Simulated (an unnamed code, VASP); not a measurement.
# One calculation of HCl, two programs

```
H Cl
1.0
     0.00000    3.40819    3.40834
     1.53041    0.00000    3.40834
     1.53041    3.40819    0.00000
H Cl
1 1
Direct
  0.00000 0.00000 0.00000
  0.50000 0.50000 0.50000
```

Alike in both runs: task single point; functional PBE; k mesh 6 × 6 × 6; no spin polarisation.

|  | VASP | unnamed code |
| --- | --- | --- |
| version | VASP 6.6.1 | unnamed code |
| potentials or method | VASP PAW PBE potentials, release 64 (H, Cl) | plane waves |
| plane-wave cutoff (eV) | 520 | 420 |
| occupations | methfessel-paxton of order 1, width 0.05 eV | cold, width 0.05 eV |
| valence electrons in the cell | 8 | 8 |

The unnamed code gave:

```
gap on the k mesh at the Fermi level (eV)       : 2.52
pressure (GPa)                                  : 1.8
largest component of the traceless stress (GPa) : 0.48
```

Task: What did VASP give for the same quantities?

Result: gap on the k mesh at the Fermi level (eV): 2.56; pressure (GPa): 1.6; largest component of the traceless stress (GPa): 0.20.

The unnamed code warned: «near_symmetry_operations_not_taken».

A k mesh can miss the band edges. Expect the measured gap to be larger: semilocal functionals such as PBE lack the derivative discontinuity.

Time and hardware:

|  | VASP | unnamed code |
| --- | --- | --- |
| wall time | not given | 0.33 s |
| run on | 1 core | 4 threads |
| processor | Intel Xeon 6975P-C (Granite Rapids) | Arm Neoverse V2 |
| launch command | `mpirun -np 1 vasp_std > vasp.out` | `dft run input.yaml --threads 4 --pin off --max-ram 3686MiB --backend cpu --events-out ev --progress --plain --runs-dir out` |

Each time is that of a single run on a host shared with other jobs, which can slow it. A run may also have computed things that aren't shown. The unnamed code was a development build. These times show the scale of the cost.
